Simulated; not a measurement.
The system is Sr2CuO3.

```xyz
6
Lattice="-1.7425 1.9560 6.3440 1.7425 -1.9560 6.3440 1.7425 1.9560 -6.3440" Properties=species:S:1:pos:R:3 pbc="T T T"
Sr    0.0000    1.9560    4.4713
Sr    1.7425    0.0000    1.8727
Cu    0.0000    1.9560    0.0000
O     0.0000    0.0000    0.0000
O     0.0000    1.9560    1.9540
O     1.7425    0.0000    4.3900
```

Base run:

- Program: an electronic-structure code
- Functional: PBEsol
- Potentials or basis: built-in PAW
- Cutoff: 420 eV (not typed: the program's choice for these potentials)
- k mesh: 10 × 10 × 10
- Occupations: fermi-dirac, width 0.05 eV
- Spin: no spin polarisation

Its results: band gap on the k mesh none (metal or under the smearing width); pressure -2.1 GPa; largest force 0.165 eV/Å.

**Question.** The run is repeated on the same cell with these changes: hubbard terms from none to Cu d U = 4 eV; hubbard projectors from none to ortho-atomic (the default). What comes out?

**Answer.** Band gap on the k mesh none (metal or under the smearing width); pressure -1.4 GPa; largest force 0.197 eV/Å.

Caveats: an odd number of electrons without spin polarisation forces a metal; a magnetic or distorted state may lie lower; the run has no spin polarisation; the PAW data sets come from PBE, with cores solved anew for the run's functional, which leaves a small shift of forces and pressure; semilocal functionals often make such compounds metallic where correlation or magnetic order opens a gap, which also shifts bond lengths (some runs); U without spin polarisation on a metal has little footing (some runs).

Timing: of two timed runs behind this (inputs of 6 atoms), the shorter took 64 s of wall time and the longer 68 s, on 2 threads of Arm Neoverse V2. Launch command: `dft run input.yaml --threads 2 --pin off --max-ram 5632MiB --backend cpu --events-out ev --progress --plain --runs-dir out`. The hosts were shared, so the times are rough. The program was a development build.
